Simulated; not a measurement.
## A point defect in Si

Theory: DFT PBE, scalar-relativistic, plane waves, PAW. (420 eV cutoff, 2×2×2 k-mesh, Gaussian smearing of 0.01 eV, collinear spin in charge +1 alone)

Host crystal, relaxed:

```yaml
crystal:
  lattice:
    - [0.00000, 2.73505, 2.73505]
    - [2.73505, 0.00000, 2.73505]
    - [2.73505, 2.73505, 0.00000]
  atoms:
    - { symbol: Si, position: [0.75000, 0.75000, 0.75000] }
    - { symbol: Si, position: [0.50000, 0.50000, 0.50000] }
```

Supercell of 54 atoms, rows in host cell vectors: 3 0 -3; 0 0 -3; 0 3 -3. Atoms relax at the host's cell from a start displaced at random by 0.06 Å near the defect, so other minima may exist. The cell is small, so energies carry finite-size errors of tenths of an eV. The host's Kohn–Sham gap is 0.61 eV. Atoms are taken from and returned to the elements' standard states. Charged cells are corrected for image charges with the computed static dielectric tensor (mean 13.0) and aligned with the host's potential at far atoms (alignment terms reach 0.37 eV). No band-filling term is added, and the Fermi level counts from the host's valence band top.

Spin-orbit coupling is left out, which matters for the bands and energies of heavy elements.

The defect is a foreign atom on a Si site at (0.750, 0.750, 0.750) of the host cell.

```json
{"charge": "+2", "E_f at the valence band top (eV)": "1.23", "over the neutral state (eV)": "-0.55", "moment (μB)": "0.00", "largest move (Å)": "0.26", "atoms near the site": "4 Si at 2.63 Å"}
{"charge": "+1", "E_f at the valence band top (eV)": "1.31", "over the neutral state (eV)": "-0.47", "moment (μB)": "0.75", "largest move (Å)": "0.28", "atoms near the site": "4 Si at 2.65 Å"}
{"charge": "0", "E_f at the valence band top (eV)": "1.77", "over the neutral state (eV)": "0.00", "moment (μB)": "0.00", "largest move (Å)": "0.30", "atoms near the site": "4 Si at 2.66 Å"}
```

Among the charges computed the stable one is +2 at the valence band top, changing to +1 at 0.08 eV, changing to 0 at 0.47 eV. In charge +1 the cell has partly filled bands: a level of the defect may be part filled, the carrier may sit in the host's bands, or levels may cross between the k points, so transitions that involve it are doubtful. Fractional moments come from partly filled bands of the small cell.

Problem. Which element is it? Judge by the nearest distance in charge 0 and covalent radii.
A. N
B. As
C. Cl
D. Te
E. F

Solution. D. The nearest neighbour is Si at 2.66 Å, and the summed covalent radii with Si are 2.30 Å for As, 2.13 Å for Cl, 1.68 Å for F, 1.82 Å for N, 2.49 Å for Te, so Te fits best. Bonds can miss such sums by a tenth of an ångström or more.

Cost: 4 runs of about 30 core-minutes in all, on Intel Xeon Platinum 8488C (Sapphire Rapids) (shared hosts).